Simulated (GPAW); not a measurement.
# Hf (Fm-3m) in GPAW: a series of runs, part 2 of 2

GPAW 26.7.0.

### Step 4. Relaxation of cell and atoms, LDA, target pressure 5 GPa, at which the enthalpy is minimised

Input file run.py:

```python
from ase.filters import FrechetCellFilter
from ase.io import read, write
from ase.optimize import BFGS
from ase.units import GPa
from gpaw import GPAW, PW

atoms = read('POSCAR')

calc = GPAW(mode=PW(600),
            xc='LDA',
            kpts={'size': (10, 10, 10), 'gamma': True},
            occupations={'name': 'fermi-dirac', 'width': 0.05},
            nbands=14,
            convergence={'density': 1e-05, 'forces': 0.0001},
            maxiter=150,
            txt='gpaw.txt')
atoms.calc = calc
opt = BFGS(FrechetCellFilter(atoms, scalar_pressure=5 * GPa), trajectory='relax.traj', logfile='-')
done = opt.run(fmax=0.02, steps=60)
calc.write('gs.gpw')
write('result.traj', atoms)
print('Converged:', done)
print('Cell:', atoms.cell.cellpar().round(4))
print('Volume:', round(atoms.get_volume(), 4))
print(atoms.get_scaled_positions().round(5))
```

Input file POSCAR:

```
Hf
1.0
    0.0000000000      2.2200000000      2.2200000000
    2.2200000000      0.0000000000      2.2200000000
    2.2200000000      2.2200000000      0.0000000000
Hf
1
Direct
    0.0000000000      0.0000000000      0.0000000000
```

Potentials or basis: the program's PAW data sets (release 1.2.1) made for this functional, pw.

Command:

```sh
$ OMP_NUM_THREADS=1 python run.py
```

gpaw.txt:

```text
__  _  _
 | _ |_)|_||  |
 |__||  | ||/\| - 26.7.0

Input parameters:
  mode=PW(ecut=600.0),
  convergence={'density': 1e-05, 'forces': 0.0001},
  kpts=MonkhorstPack(size=(10, 10, 10), gamma=True),
  maxiter=150,
  nbands=14,
  occupations=Occupations(name='fermi-dirac', width=0.05),
  xc=XC(name='LDA')

Diagonalizing LCAO Hamiltonian
Converting LCAO to pw mode

       Hf

Atoms  # Å, Bohr magnetons
|   | symbol |        x |        y |        z |    initial magnetic moments |
|---|--------|----------|----------|----------|-----------------------------|
| 0 |     Hf | 0.000000 | 0.000000 | 0.000000 | ( 0.0000,  0.0000,  0.0000) |

Unit cell  # Å
| periodic |        x |        y |        z |  lengths |    angles |
|----------|----------|----------|----------|----------|-----------|
|      yes | 0.000000 | 2.220000 | 2.220000 | 3.139554 | 60.000000 |
|      yes | 2.220000 | 0.000000 | 2.220000 | 3.139554 | 60.000000 |
|      yes | 2.220000 | 2.220000 | 0.000000 | 3.139554 | 60.000000 |
[... 215 lines left out ...]
Stress tensor  # eV/Ang^3
|         x |         y |         z |
|-----------|-----------|-----------|
|  0.033665 | -0.000000 |  0.000000 |
| -0.000000 |  0.033665 | -0.000000 |
|  0.000000 | -0.000000 |  0.033665 |

Forces  # eV/Ang
|       x |        y |        z |
|---------|----------|----------|
[... 252 lines left out ...]

Unit cell  # Å
| periodic |        x |         y |         z |  lengths |    angles |
|----------|----------|-----------|-----------|----------|-----------|
|      yes | 0.000000 |  2.155198 |  2.155198 | 3.047910 | 60.000000 |
|      yes | 2.155198 | -0.000000 |  2.155198 | 3.047910 | 60.000000 |
|      yes | 2.155198 |  2.155198 | -0.000000 | 3.047910 | 60.000000 |

Number of symmetries: 48
Symmetry operations  # r_c * U_cc + t_c -> r_c
|    | kind |            matrix            |
|----|------|------------------------------|
|  0 |  σ   |  1, 0, 0,  1, 0,-1,  1,-1, 0 |
|  1 |  C2  |  1, 0, 0,  1,-1, 0,  1, 0,-1 |
|  2 |  E   |  1, 0, 0,  0, 1, 0,  0, 0, 1 |
|  3 |  σ   |  1, 0, 0,  0, 0, 1,  0, 1, 0 |
|  4 |  C4  |  1, 0,-1,  1, 0, 0,  1,-1, 0 |
|  5 |  S6  |  1, 0,-1,  1,-1, 0,  1, 0, 0 |
|  6 |  σ   |  1, 0,-1,  0, 1,-1,  0, 0,-1 |
|  7 |  C3  |  1, 0,-1,  0, 0,-1,  0, 1,-1 |
|  8 |  S6  |  1,-1, 0,  1, 0, 0,  1, 0,-1 |
[... 201 lines left out ...]
Stress tensor  # eV/Ang^3
|         x |         y |         z |
|-----------|-----------|-----------|
| -0.032475 |  0.000000 |  0.000000 |
|  0.000000 | -0.032475 | -0.000000 |
|  0.000000 | -0.000000 | -0.032475 |

Forces  # eV/Ang
|       x |       y |       z |
|---------|---------|---------|
| 0.00000 | 0.00000 | 0.00000 |  # Hf   0

Interpolating wave functions to new cell

       Hf

Atoms  # Å, Bohr magnetons
|   | symbol |         x |         y |         z |    initial magnetic moments |
|---|--------|-----------|-----------|-----------|-----------------------------|
| 0 |     Hf | -0.000000 | -0.000000 | -0.000000 | ( 0.0000,  0.0000,  0.0000) |

Unit cell  # Å
| periodic |        x |        y |        z |  lengths |    angles |
|----------|----------|----------|----------|----------|-----------|
|      yes | 0.000000 | 2.156278 | 2.156278 | 3.049438 | 60.000000 |
|      yes | 2.156278 | 0.000000 | 2.156278 | 3.049438 | 60.000000 |
|      yes | 2.156278 | 2.156278 | 0.000000 | 3.049438 | 60.000000 |
[... 213 lines left out ...]
Stress tensor  # eV/Ang^3
|         x |         y |         z |
|-----------|-----------|-----------|
| -0.031191 | -0.000000 |  0.000000 |
| -0.000000 | -0.031191 |  0.000000 |
|  0.000000 |  0.000000 | -0.031191 |

Forces  # eV/Ang
|       x |       y |       z |
|---------|---------|---------|
| 0.00000 | 0.00000 | 0.00000 |  # Hf   0

# Writing to gs.gpw (mode='')
```

stdout:

```text
Step          Energy          fmax
BFGS:    0       -7.573516        1.419544
BFGS:    1       -7.630703        0.447815
BFGS:    2       -7.636637        0.025380
BFGS:    3       -7.636657        0.000332
Converged: True
Cell: [ 3.0494  3.0494  3.0494 60.     60.     60.    ]
Volume: 20.0514
[[0. 0. 0.]]
```

Results:

* Free energy: -8.2624 eV
* Relaxed volume: 20.05 Å³/atom
* Relaxed cell: a = 3.049 Å, b = 3.049 Å, c = 3.049 Å, α = 60.00°, β = 60.00°, γ = 60.00°
* Space group after relaxing (to 0.05 Å): Fm-3m (No. 225)
* Energy change on relaxing (the enthalpy is what falls): -5.8 meV/atom
* Ionic steps: 4
* Pressure after relaxing: 5.0 GPa
* Band gap on the k mesh: none (metal or under the smearing width)

Step by step:
```
step  energy change (eV)  largest force (eV/Å)  pressure (GPa)  volume (Å³)
   1              0.0000                0.0000           -5.39        21.88
   2             -0.0169                0.0000            1.52        20.59
   3             -0.0048                0.0000            5.20        20.02
   4             -0.0058                0.0000            5.00        20.05
```

Final structure:
```
Hf
1.0
     0.00000    2.15628    2.15628
     2.15628    0.00000    2.15628
     2.15628    2.15628    0.00000
Hf
1
Direct
  0.00000 0.00000 0.00000
```

Caveat: the real-space grid changes only in steps as the cell moves. Zero-point motion and thermal expansion aren't in these numbers.

### Step 5. Relaxation of cell and atoms, LDA, target pressure 10 GPa, at which the enthalpy is minimised

run.py: that of step 4 with these lines changed.

```diff
@@ -17,3 +17,3 @@
 atoms.calc = calc
-opt = BFGS(FrechetCellFilter(atoms, scalar_pressure=5 * GPa), trajectory='relax.traj', logfile='-')
+opt = BFGS(FrechetCellFilter(atoms, scalar_pressure=10 * GPa), trajectory='relax.traj', logfile='-')
 done = opt.run(fmax=0.02, steps=60)
```

POSCAR is that of step 4.

Command:

```sh
$ OMP_NUM_THREADS=1 python run.py
```

The run converged. Its results:

| Item | Value |
| --- | --- |
| Free energy | -8.2306 eV |
| Relaxed volume | 19.37 Å³/atom |
| Relaxed cell | a = 3.014 Å, b = 3.014 Å, c = 3.014 Å, α = 60.00°, β = 60.00°, γ = 60.00° |
| Space group after relaxing (to 0.05 Å) | Fm-3m (No. 225) |
| Energy change on relaxing (the enthalpy is what falls) | +26.4 meV/atom |
| Ionic steps | 4 |
| Pressure after relaxing | 10.0 GPa |
| Band gap on the k mesh | none (metal or under the smearing width) |

Step by step:
```
step  energy change (eV)  largest force (eV/Å)  pressure (GPa)  volume (Å³)
   1              0.0000                0.0000           -5.39        21.88
   2             -0.0040                0.0000            5.37        20.00
   3              0.0290                0.0000           10.31        19.33
   4              0.0264                0.0000           10.00        19.37
```

Final structure:
```cif
data_structure
_symmetry_space_group_name_H-M 'P 1'
_symmetry_Int_Tables_number 1
_cell_length_a 3.0143
_cell_length_b 3.0143
_cell_length_c 3.0143
_cell_angle_alpha 60.000
_cell_angle_beta 60.000
_cell_angle_gamma 60.000
_cell_volume 19.37
loop_
_atom_site_label
_atom_site_type_symbol
_atom_site_fract_x
_atom_site_fract_y
_atom_site_fract_z
_atom_site_occupancy
Hf1 Hf 0.00000 0.00000 0.00000 1
```

Levels at points of the mesh, in eV from the Fermi level:
| k point | band 3 | band 4 | band 5 | band 6 | band 7 | band 8 | band 9 | band 10 |
| --- | --- | --- | --- | --- | --- | --- | --- | --- |
| (0.00, 0.00, 0.00) | -29.52 | -29.52 | -7.61 | 1.37 | 1.37 | 1.37 | 4.66 | 4.66 |
| (0.50, 0.50, 0.00) | -29.98 | -29.98 | -3.91 | -2.72 | 3.49 | 7.24 | 8.03 | 8.03 |
| (0.50, 0.50, 0.50) | -29.69 | -29.69 | -4.06 | 1.08 | 1.08 | 1.25 | 7.24 | 7.24 |

Caveat: the real-space grid changes only in steps as the cell moves. Spin-orbit coupling is left out, which matters for the levels of Hf.

### Step 6. Relaxation of cell and atoms, LDA, target pressure 20 GPa, at which the enthalpy is minimised

run.py: that of step 5 with these lines changed.

```diff
@@ -6,3 +6,3 @@
 
-atoms = read('POSCAR')
+atoms = read('Hf.xyz')
 
@@ -17,3 +17,3 @@
 atoms.calc = calc
-opt = BFGS(FrechetCellFilter(atoms, scalar_pressure=10 * GPa), trajectory='relax.traj', logfile='-')
+opt = BFGS(FrechetCellFilter(atoms, scalar_pressure=20 * GPa), trajectory='relax.traj', logfile='-')
 done = opt.run(fmax=0.02, steps=60)
```

Input file Hf.xyz:

```xyz
1
Lattice="0.0000000000 2.2200000000 2.2200000000 2.2200000000 0.0000000000 2.2200000000 2.2200000000 2.2200000000 0.0000000000" Properties=species:S:1:pos:R:3 pbc="T T T"
Hf     0.0000000000      0.0000000000      0.0000000000
```

Potentials or basis: the program's PAW data sets (release 1.2.1) made for this functional, pw.

Command:

```sh
$ OMP_NUM_THREADS=1 python run.py
```

The run converged. Its results:

```
Free energy                                            : -8.1248 eV
Relaxed volume                                         : 18.22 Å³/atom
Relaxed cell                                           : a = 2.954 Å, b = 2.954 Å, c = 2.954 Å, α = 60.00°, β = 60.00°, γ = 60.00°
Space group after relaxing (to 0.05 Å)                 : Fm-3m (No. 225)
Energy change on relaxing (the enthalpy is what falls) : +132.6 meV/atom
Ionic steps                                            : 4
Pressure after relaxing                                : 20.0 GPa
Band gap on the k mesh                                 : none (metal or under the smearing width)
```

The path:
```tsv
step	energy change (eV)	largest force (eV/Å)	pressure (GPa)	volume (Å³)
1	0.0000	0.0000	-5.39	21.88
2	0.0647	0.0000	14.15	18.86
3	0.1383	0.0000	20.44	18.18
4	0.1326	0.0000	20.00	18.22
```

Final structure:
```cif
data_structure
_symmetry_space_group_name_H-M 'P 1'
_symmetry_Int_Tables_number 1
_cell_length_a 2.9537
_cell_length_b 2.9537
_cell_length_c 2.9537
_cell_angle_alpha 60.000
_cell_angle_beta 60.000
_cell_angle_gamma 60.000
_cell_volume 18.22
loop_
_atom_site_label
_atom_site_type_symbol
_atom_site_fract_x
_atom_site_fract_y
_atom_site_fract_z
_atom_site_occupancy
Hf1 Hf 0.00000 0.00000 0.00000 1
```

Levels at points of the mesh, in eV from the Fermi level:
| k point | band 3 | band 4 | band 5 | band 6 | band 7 | band 8 | band 9 | band 10 |
| --- | --- | --- | --- | --- | --- | --- | --- | --- |
| (0.00, 0.00, 0.00) | -29.32 | -29.32 | -7.80 | 1.36 | 1.36 | 1.36 | 4.90 | 4.90 |
| (0.50, 0.50, 0.00) | -29.88 | -29.88 | -4.24 | -3.01 | 3.95 | 7.71 | 8.57 | 8.57 |
| (0.50, 0.50, 0.50) | -29.52 | -29.52 | -4.28 | 1.04 | 1.04 | 1.55 | 7.70 | 7.70 |

Caveat: the real-space grid changes only in steps as the cell moves; the volume moved by over 15 % at a fixed basis, so the end points are rough.

### Step 7. Relaxation of cell and atoms, LDA, target pressure 30 GPa, at which the enthalpy is minimised

run.py: that of step 6 with these lines changed.

```diff
@@ -17,3 +17,3 @@
 atoms.calc = calc
-opt = BFGS(FrechetCellFilter(atoms, scalar_pressure=20 * GPa), trajectory='relax.traj', logfile='-')
+opt = BFGS(FrechetCellFilter(atoms, scalar_pressure=30 * GPa), trajectory='relax.traj', logfile='-')
 done = opt.run(fmax=0.02, steps=60)
```

Hf.xyz is that of step 6.

Command:

```sh
$ OMP_NUM_THREADS=1 python run.py
```

The run converged. Its results:

* Free energy: -7.9827 eV
* Relaxed volume: 17.30 Å³/atom
* Relaxed cell: a = 2.903 Å, b = 2.903 Å, c = 2.903 Å, α = 60.00°, β = 60.00°, γ = 60.00°
* Space group after relaxing (to 0.05 Å): Fm-3m (No. 225)
* Energy change on relaxing (the enthalpy is what falls): +274.2 meV/atom
* Ionic steps: 4
* Pressure after relaxing: 30.0 GPa
* Band gap on the k mesh: none (metal or under the smearing width)

Step by step:
```
step  energy change (eV)  largest force (eV/Å)  pressure (GPa)  volume (Å³)
   1              0.0000                0.0000           -5.39        21.88
   2              0.1927                0.0000           24.44        17.79
   3              0.2832                0.0000           30.58        17.26
   4              0.2742                0.0000           29.98        17.30
```

Final structure:
```cif
data_structure
_symmetry_space_group_name_H-M 'P 1'
_symmetry_Int_Tables_number 1
_cell_length_a 2.9033
_cell_length_b 2.9033
_cell_length_c 2.9033
_cell_angle_alpha 60.000
_cell_angle_beta 60.000
_cell_angle_gamma 60.000
_cell_volume 17.30
loop_
_atom_site_label
_atom_site_type_symbol
_atom_site_fract_x
_atom_site_fract_y
_atom_site_fract_z
_atom_site_occupancy
Hf1 Hf 0.00000 0.00000 0.00000 1
```

Levels at points of the mesh, in eV from the Fermi level:
```
           k point  band 2  band 3  band 4  band 5  band 6  band 7  band 8  band 9  band 10
(0.00, 0.00, 0.00)  -29.17  -29.17  -29.17   -7.96    1.32    1.32    1.32    5.10     5.10
(0.50, 0.50, 0.00)  -30.88  -29.82  -29.82   -4.56   -3.30    4.37    8.10    9.03     9.03
(0.50, 0.50, 0.50)  -31.01  -29.40  -29.40   -4.49    0.97    0.97    1.83    8.10     8.10
```

Caveat: the real-space grid changes only in steps as the cell moves; the volume moved by over 15 % at a fixed basis, so the end points are rough.

### Step 8. Overview

```tsv
cell	target pressure	gap on the mesh (eV)	pressure (GPa)
relaxed	-	none	0.1
relaxed to 2 GPa	2 GPa	none	2.1
relaxed to 5 GPa	5 GPa	none	5.0
relaxed to 10 GPa	10 GPa	none	10.0
relaxed to 20 GPa	20 GPa	none	20.0
relaxed to 30 GPa	30 GPa	none	30.0
```

Alike in all rows: task relaxation of cell and atoms; level LDA; potentials or basis the program's PAW data sets (release 1.2.1) made for this functional, pw; no spin polarisation; k mesh 10 × 10 × 10; cutoff (eV) 600; smearing fermi-dirac 0.05 eV.

Caveats: the real-space grid changes only in steps as the cell moves; the volume moved by over 15 % at a fixed basis, so the end points are rough (some runs).

Total energies depend on the potentials used, so only differences within one code and one set of settings carry meaning.
